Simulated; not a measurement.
A series in volume scale on GaSb

All results are calculated. Free energy against uniform scaling of the volume at fixed shape and fractions; periodic cell, basis, potentials, k mesh and filling as listed.

The cell before it is scaled or strained (space group I-4m2, No. 119):
```
cell vectors (Å)
  -2.7534     2.7534     1.5907
   2.7534    -2.7534     1.5907
   2.7534     2.7534    -1.5907
atoms (fractions of the cell vectors)
Ga  0.25000  0.75000  0.50000
Sb  0.00000  0.00000  0.00000
```

Settings of every row: functional LDA; dispersion none; potentials PAW; wave cutoff 557.83 eV; density cutoff 2231.3 eV; k mesh 8x8x8; k shift 0x0x0; occupations fermi dirac; smearing width 0.05 eV; spin none.

Limits: coarse k mesh, up to 40 meV an atom off; the cell comes from a prototype or a list of computed structures and needn't be the stable phase.

| row | volume scale | V (Å³/atom) | energy above lowest point (meV/atom) |
| --- | --- | --- | --- |
| 1 | 0.88 | 21.225 | 10.9 |
| 2 | 0.92 | 22.189 | 0 |
| 3 | 0.96 | 23.154 | 6.1 |
| 4 | 1 | 24.119 | 25.9 |
| 5 | 1.04 | 25.084 | 56.5 |
| 6 | 1.08 | 26.048 | 95.5 |
| 7 | 1.12 | 27.013 | ? |

Question: what energy above lowest point should row 7 give?

Worked fit of energy above lowest point. Take u = (V_r/V)^(2/3) − 1 with V_r = 23.636 Å³ an atom, which is twice the finite (Eulerian) strain; such expansions in the strain, on which the Birch-Murnaghan equation of state is built, carry the rest volume and the bulk modulus. The shown rows have u = 0.07436, 0.04302, 0.01383, -0.0134, -0.03886, -0.06273. Least squares give energy above lowest point = 14.51 − 730.5 × u + 9048 × u² + 1703 × u³ meV/atom; a parabola predicts inner rows, each left out in turn, worse (root mean square 0.18 against 0.082 meV/atom). All shown rows lie on it to the printed digit. Its lowest point lies at u = 0.0399, or V = 22.29 Å³ an atom, and the curvature there gives the bulk modulus at fixed shape and fractions, B = (4/9)(1 + u)² E″(u)/V = 63.9 GPa. Letting shape and atoms relax would as a rule lower it, by much in layered, chain or molecular crystals. The withheld row has u = -0.08518, so the fit gives 14.51 − 730.5 × (-0.08518) + 9048 × (-0.08518)² + 1703 × (-0.08518)³ = 141.3 meV/atom.

The calculation gave 141 meV/atom. The fit lies 0.3 meV/atom (0.21 % of the column's range) above it; its largest miss of a shown row is 0.0 meV/atom. This row lies beyond the range of the fit.

Time and hardware: 7 timed runs behind this (inputs of 2 atoms) needed 4.3 to 5 s of wall time each (median 4.5 s), on one thread of Arm Neoverse V2. The hosts were shared, and the program was a development build.
